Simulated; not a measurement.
## A plane-wave run on ScCuO2

The input, for the program (plane waves, PAW):

```yaml
crystal:
  lattice:
    - [3.20012424, 0.0, 0.0]
    - [-1.60006212, 2.77138595, 0.0]
    - [0.0, 0.0, 11.34094118]
  atoms:
    - { symbol: Cu, position: [0.3333, 0.6667, 0.25] }
    - { symbol: Cu, position: [0.6666, 0.3333, 0.75] }
    - { symbol: Sc, position: [0.0, 0.0, 0.0] }
    - { symbol: Sc, position: [0.0, 0.0, 0.5] }
    - { symbol: O, position: [0.3333, 0.6667, 0.08953] }
    - { symbol: O, position: [0.6666, 0.3333, 0.58953] }
    - { symbol: O, position: [0.3333, 0.6667, 0.41047] }
    - { symbol: O, position: [0.6667, 0.3334, 0.91047] }
  symmetry: { tolerance: 0.0003 }
kpoints:
  mp_grid: { grid: [9, 9, 3], shift: [0, 0, 0] }
  band_path:
    path:
      - [0.0, 0.0, 0.0]
      - [0.5000002, -2.6e-07, 0.0]
      - [0.33333347, 0.33333294, 0.0]
      - [0.0, 0.0, 0.0]
      - [0.0, 0.0, 0.5]
      - [0.5000002, -2.6e-07, 0.5]
      - [0.33333347, 0.33333294, 0.5]
      - [0.0, 0.0, 0.5]
      - [0.5000002, -2.6e-07, 0.5]
      - [0.5000002, -2.6e-07, 0.0]
      - [0.33333347, 0.33333294, 0.5]
    npoints: 6
magnetization:
  spin_polarized: false
scf:
  occupations: { method: fermi_dirac }
  lower_state_search: "off"
  max_iter: 200
hamiltonian:
  pseudopotentials: { kind: paw }
  xc: r2scan
basis:
  ecutwfc: 500
  fft_grid_basis: typed
output:
  forces: true
  stress: true
  eigenvalues: true
  bader: true
  populations: true
  elf: true
  write_potential: true
  volumetric_format: npy
  dos:
    e_range: [-12, 8]
    de: 0.05
    projected: { site_lists: { Cu: [Cu], O: [O], Sc: [Sc] } }
checkpoint:
  read: saved_state
```

The run starts from an earlier solution of this cell. 

Output (shortened):

```
Free energy (F): -19828.3577 eV
Harris-Foulkes:  -19828.3577 eV  (|F-HF|=1.83e-8)
Internal energy: -19828.3577 eV  (E = F + TS)
E sigma→0 (E₀):  -19828.3577 eV
Entropy (-TS):    0.0000 eV (-0.000 meV/atom)
Fermi energy:    10.9367 eV
--- Forces (eV/Å), atoms counted from 1 ---
  atom   1  Cu     0.0000     0.0000     0.0000
  atom   2  Cu     0.0000     0.0000     0.0000
  atom   3  Sc     0.0000     0.0000     0.0000
  atom   4  Sc     0.0000     0.0000     0.0000
  atom   5  O      0.0000     0.0000     0.0770
  atom   6  O      0.0000     0.0000     0.0770
  atom   7  O      0.0000     0.0000    -0.0770
  atom   8  O      0.0000     0.0000    -0.0770
--- Stress (GPa, compression-positive) ---
        1.7593       0.0000       0.0000
        0.0000       1.7593       0.0000
        0.0000       0.0000       1.2343
  P = ⅓ Tr σ = 1.5843 GPa (15.843 kbar)
--- Löwdin populations: 8 sites ---
  site symbol       q [e]
     0     Cu     18.3851
     1     Cu     18.3851
     2     Sc      9.8002
     3     Sc      9.8002
     4      O      6.8385
     5      O      6.8385
     6      O      6.8385
     7      O      6.8385
  spilling = 0.0033 (of n_electrons = 84.0000)
--- Bader charges: 8 sites ---
  site symbol  charge [e]  shift [e]
     0     Cu      0.5830     0.0055
     1     Cu      0.5830     0.0055
     2     Sc      2.0912     0.0009
     3     Sc      2.0912     0.0009
     4      O     -1.3371     0.0032
     5      O     -1.3371     0.0032
     6      O     -1.3371     0.0032
     7      O     -1.3371     0.0032
```

Origin: a database entry at a rescaled volume.

Time and hardware: the run behind this (8 atoms in its input) took 58 s (wall time) on one thread (processor not recorded). The program was a development build.
